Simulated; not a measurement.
**Ca in PbS**

All numbers below come from DFT PBE+D3(BJ), scalar-relativistic, plane waves, PAW.

Cutoff 420 eV; k points 10×10×10 on the computed 2-atom cell (Γ-centred); Gaussian smearing, width 0.02 eV; no spin polarisation for the host; each changed cell takes a mesh and smearing chosen by its own gap and starts from the host's moments or customary ones, or runs without spin. Cells and atoms are relaxed to the nearest stationary point that keeps the symmetry of their start (forces under 0.02 to 0.04 eV/Å, stress under 0.1 to 0.2 GPa); energies are at zero smearing, without zero-point or thermal terms.

Relaxed host (gap on the mesh 0.36 eV):

```xyz
2
Lattice="0.0000 2.9657 2.9657 2.9657 0.0000 2.9657 2.9657 2.9657 0.0000" Properties=species:S:1:pos:R:3 pbc="T T T"
Pb    0.0000    0.0000    0.0000
S     2.9657    2.9657    2.9657
```

Cases: (1) 1 Ca in a 2×2×2 repeat of the cell, at (0.125 0.125 0.125) in fractions of that repeat, 2.57 Å from the nearest atom of the relaxed host.

Give the energy per Ca taken from Ca metal (negative: uptake is favourable), the mean voltage, the swelling and the final surroundings.

```
case formula energy per Ca (eV) mean voltage (V)  ΔV (%) principal strains (%) nearest host atoms of the first Ca gap (eV)
   1  CaPb8S8               -0.21              0.11    +8.8         +2.9 +2.9 +2.9                   4 (S) from 2.71 Å         0
```

Each ion keeps what symmetry its start has, so a lower place off a symmetric site can be missed, above all for H.

Voltages count 2 electrons per Ca and hold for the ions inside the host, not for its break-up into other phases.

Relaxed structure of case 1:

```xyz
17
Lattice="0.0000 6.1012 6.1012 6.1012 0.0000 6.1012 6.1012 6.1012 0.0000" Properties=species:S:1:pos:R:3 pbc="T T T"
Pb   -0.3344   -0.3344   -0.3344
Pb    3.3850    3.3850   -0.3344
Pb    3.3850   -0.3344    3.3850
Pb    6.0502    3.1015    3.1015
Pb   -0.3344    3.3850    3.3850
Pb    3.1015    6.0502    3.1015
Pb    3.1015    3.1015    6.0502
Pb    6.0502    6.0502    6.0502
S     3.0903    3.0903    3.0903
S     6.0614    6.0614    3.0903
S     6.0614    3.0903    6.0614
S     9.0189    6.2341    6.2341
S     3.0903    6.0614    6.0614
S     6.2341    9.0189    6.2341
S     6.2341    6.2341    9.0189
S     9.0189    9.0189    9.0189
Ca    1.5253    1.5253    1.5253
```

Spin-orbit coupling is left out. An atom lies near a switch of its D3 coefficient C6 between reference coordination numbers, so the dispersion energy changes steeply there and can make or shift the minimum.

Cost: 2 runs of about 6.1 core-minutes in all, on Arm Neoverse V2 (shared hosts).